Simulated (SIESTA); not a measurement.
InTe:

```
Te In
1.0
     4.35578    0.00000    0.00000
     2.17789    3.77221    0.00000
     2.17789    1.25740    3.55648
Te In
1 1
Direct
  0.50000 0.50000 0.50000
  0.00000 0.00000 0.00000
```

Base run:

```yaml
Program: SIESTA 5.4.2
Functional: LDA
Potentials_or_basis: PseudoDojo 0.4 standard (LDA files)
Basis: DZP (energy shift 0.003 Ry; two zetas on semicore shells)
Grid_cutoff: 500 Ry
Energy_shift: 0.003 Ry
k_mesh: 8 × 8 × 8
Occupations: fermi-dirac, width 0.05 eV
Spin: no spin polarisation
```

Its results: band gap on the k mesh none (metal or under the smearing width); pressure -0.5 GPa.

The run is repeated on the same cell with these changes: functional from LDA to PBEsol; potentials or basis from PseudoDojo 0.4 standard (LDA files) to PseudoDojo 0.4 standard (PBEsol files). What comes out?

Band gap on the k mesh none (metal or under the smearing width); pressure 1.0 GPa.

Caveats: spin-orbit coupling is left out, which moves the levels of the heavy elements; the basis of atomic orbitals isn't converged, which shifts pressures, moduli and gaps.

Wall times with 2 atoms in the input: LDA band structure, 33 s; PBEsol band structure, 33 s. They ran on one thread of Intel Xeon 6975P-C (Granite Rapids). Launch command: `siesta InTe.fdf > InTe.out 2>&1`. The times give a sense of scale, and aren't a controlled comparison. The hosts were shared with other jobs.
